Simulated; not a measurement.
CaYAlO4 (I4mm) from a database of computed structures, relaxed with r2SCAN. It is tetragonal, I4mm (No. 107); conventional cell a = 3.639 Å, c = 11.801 Å, 11.16 Å³ an atom. Ca has 9 O at 2.23–2.59 Å; Y has 9 O at 2.23–2.59 Å; Al has 6 O at 1.82–2.04 Å; O has 1 Al at 2.04 Å and 1 Ca at 2.23 Å and 4 Y at 2.59 Å; O has 1 Al at 1.94 Å and 1 Y at 2.23 Å and 4 Ca at 2.59 Å; O has 2 Al at 1.82 Å and 2 Y at 2.43 Å and 2 Ca at 2.53 Å.

```cif
data_structure
_symmetry_space_group_name_H-M 'P 1'
_symmetry_Int_Tables_number 1
_cell_length_a 6.4373
_cell_length_b 6.4373
_cell_length_c 6.4373
_cell_angle_alpha 147.164
_cell_angle_beta 147.164
_cell_angle_gamma 47.121
_cell_volume 78.14
loop_
_atom_site_label
_atom_site_type_symbol
_atom_site_fract_x
_atom_site_fract_y
_atom_site_fract_z
_atom_site_occupancy
Ca1 Ca 0.64346 0.64346 0.00000 1
Y1 Y 0.35875 0.35875 0.00000 1
Al1 Al 0.00564 0.00564 0.00000 1
O1 O 0.83266 0.83266 0.00000 1
O2 O 0.17001 0.17001 0.00000 1
O3 O 0.99475 0.49475 0.50000 1
O4 O 0.49475 0.99475 0.50000 1
```

3 runs of the program on this cell differ in the functional (and in the settings that go with it). Levels are in eV from each run's valence top; v1 is the last filled band, c1 the first empty one.

Run A, mean stress 0.0 GPa (compression positive):
```tsv
point	v4	v3	v2	v1	c1	c2
Γ	-1.08	-0.41	-0.41	-0.37	4.96	5.16
X	-1.27	-1.03	-0.18	0.00	5.98	6.61
P	-1.33	-0.53	-0.53	0.00	6.39	6.39
N	-1.51	-1.20	-0.86	-0.56	6.57	6.77
M	-0.89	-0.89	-0.57	-0.57	4.09	5.69
S	-1.33	-1.17	-0.95	-0.49	6.47	6.77
```

Run B, mean stress -7.0 GPa (compression positive):
```tsv
point	v4	v3	v2	v1	c1	c2
Γ	-1.06	-0.40	-0.40	-0.37	4.36	4.37
X	-1.24	-1.02	-0.17	0.00	5.30	5.96
P	-1.31	-0.53	-0.53	0.00	5.71	5.71
N	-1.49	-1.19	-0.84	-0.56	5.92	6.12
M	-0.88	-0.88	-0.56	-0.56	3.44	4.97
S	-1.30	-1.17	-0.94	-0.49	5.80	6.13
```

Run C, mean stress +4.3 GPa (compression positive):
```tsv
point	v4	v3	v2	v1	c1	c2
Γ	-1.05	-0.39	-0.39	-0.37	4.46	4.51
X	-1.22	-1.01	-0.17	0.00	5.38	5.99
P	-1.29	-0.52	-0.52	0.00	5.79	5.79
N	-1.47	-1.17	-0.83	-0.55	6.00	6.20
M	-0.86	-0.86	-0.55	-0.55	3.58	5.08
S	-1.29	-1.14	-0.92	-0.48	5.89	6.20
```

Task: Match the runs to LDA, PBE, r2SCAN.

Result: A is r2SCAN, B is LDA, C is PBE. In order of the gap: LDA 3.44, PBE 3.58, r2SCAN 4.09 eV. The stress vanishes for r2SCAN, which relaxed the cell.

Spin-unpolarised throughout; all numbers are computed.

Wall time of the runs with 7 atoms in the input: LDA single point, 11 s; PBE band structure, 16 s; r2SCAN single point, 25 s; PBE relaxation, 29 s; r2SCAN relaxation, 83 s. They ran on 2 threads of AMD EPYC 7R13 (Zen 3). Launch command: `dft run input.yaml --threads 2 --pin off --max-ram 29491MiB --backend cpu --events-out ev --progress --plain --runs-dir out`. Each time covers all that its run computed. The hosts were shared, and the program was a development build.
